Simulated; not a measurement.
# SiO2: clamped-ion strain scan

These are results of an electronic-structure code, DFT PBEsol, scalar-relativistic, plane waves, PAW, not measurements. Cutoff 420 eV, Γ-centred 8×8×8 k-points, Gaussian smearing of 0.05 eV. No spin polarisation. Energies are free energies at this smearing, counted from the undisturbed cell; pressure is positive in compression.

Zero of the scan (as given, not relaxed at this level; it stands at 1.1 GPa; this form isn't the usual structure):

```xyz
6
Lattice="-2.3740 2.3740 3.7440 2.3740 -2.3740 3.7440 2.3740 2.3740 -3.7440" Properties=species:S:1:pos:R:3 pbc="T T T"
Si    0.0000    0.0000    0.0000
Si    0.0000    2.3740    1.8720
O     1.1870    2.9599    2.8080
O     0.5858    1.1870    0.9360
O    -1.1870    1.7882    2.8080
O    -0.5858    3.5611    0.9360
```

The cell is strained by ε times the Voigt pattern (0, 0, 0, 0, 0, 1) (xx, yy, zz, yz, xz, xy; engineering shear) with fractional coordinates fixed.

```tsv
ε	ΔE (meV/atom)	stress summed along the pattern (GPa, tension positive)	pressure (GPa)	gap on the mesh (eV)
-0.1500	109.3	-16.29	3.6	5.56
-0.0750	27.3	-8.21	1.7	5.82
0.0000	0.0	0.00	1.1	5.97
0.0187	1.7	2.05	1.1	5.94
0.0375	6.8	4.11	1.2	5.91
0.0562	15.3	6.16	1.4	5.87
0.0937	42.7	10.24	2.1	5.76
0.1125	61.5	12.28	2.5	5.70
0.1312	83.6	14.28	3.0	5.63
```

By symmetry 0.1500 repeats -0.1500, -0.1125 repeats 0.1125, 0.0750 repeats -0.0750, -0.0375 repeats 0.0375 in energy, with the opposite slope along the path.

Time and hardware: 9 of the runs behind this (PBEsol single point; inputs of 6 atoms) took 1.9 to 5.3 s of wall time each (median 1.9 s), on 2 to 4 threads of Arm Neoverse V2 or Intel Xeon 6975P-C (Granite Rapids). Launch command of the longest: `dft run input.yaml --threads 2 --pin off --max-ram 5120MiB --backend cpu --events-out ev --progress --plain --runs-dir out`. The hosts were shared, and the program was a development build.
